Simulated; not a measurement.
InRh: relaxation of cell and atoms with PBE

The system is InRh.

```
CELL_PARAMETERS angstrom
3.19600 0.00000 0.00000
0.00000 3.19600 0.00000
0.00000 0.00000 3.19600
ATOMIC_POSITIONS crystal
In 0.50000 0.50000 0.50000
Rh 0.00000 0.00000 0.00000
```

- Program: an electronic-structure code
- Task: relaxation of cell and atoms
- Functional: PBE
- Potentials or basis: built-in PAW
- Cutoff: 420 eV (not typed: the program's choice for these potentials)
- k mesh: 8 × 8 × 8
- Occupations: fermi-dirac, width 0.05 eV
- Spin: no spin polarisation

```
Relaxed volume                         : 16.96 Å³/atom
Relaxed cell                           : a = 3.237 Å, b = 3.237 Å, c = 3.237 Å, α = 90.00°, β = 90.00°, γ = 90.00°
Space group after relaxing (to 0.05 Å) : Pm-3m (No. 221)
Energy gained by relaxing              : 12.1 meV/atom
Ionic steps                            : 6
Pressure after relaxing                : 0.0 GPa
Band gap on the k mesh                 : none (metal or under the smearing width)
```

Step by step:
| step | energy change (eV) | largest force (eV/Å) | volume (Å³) |
| --- | --- | --- | --- |
| 1 | 0.0000 | 0.0000 | 32.65 |
| 2 | -0.0230 | 0.0000 | 34.06 |
| 3 | -0.0233 | 0.0000 | 33.93 |
| 4 | -0.0241 | 0.0000 | 33.93 |
| 5 | -0.0241 | 0.0000 | 33.91 |
| 6 | -0.0241 | 0.0000 | 33.91 |

Final structure:
```
CELL_PARAMETERS angstrom
3.23684 0.00000 0.00000
0.00000 3.23684 0.00000
0.00000 0.00000 3.23684
ATOMIC_POSITIONS crystal
In 0.50000 0.50000 0.50000
Rh 0.00000 0.00000 0.00000
```

Levels at points of the mesh, in eV from the Fermi level:
```
              k point  band 11  band 12  band 13  band 14  band 15  band 16  band 17  band 18  band 19
   (0.00, 0.00, 0.00)    -3.22    -3.22    -1.19    -1.19    -1.19     4.51     4.51     4.51    10.45
  (0.00, 0.00, -0.50)    -5.93    -3.21    -2.49    -2.49    -1.28     0.02     9.97    10.40    10.40
 (0.00, -0.50, -0.50)    -2.87    -2.21    -2.21    -1.73    -1.73    -0.51     2.69     3.45     9.72
(-0.50, -0.50, -0.50)    -4.55    -4.55    -0.46    -0.46     0.13     4.20     4.20     4.20     5.47
```

Wall time 11 s on 2 threads of Intel(R) Xeon(R) Processor @ 2.50GHz (Skylake/Cascade Lake), with other jobs on the host, peak memory 0.35 GiB.

Caveat: the plane-wave basis is chosen anew once the cell has moved, so the energies of steps on either side of that aren't comparable. Zero-point motion and thermal expansion aren't in these numbers.
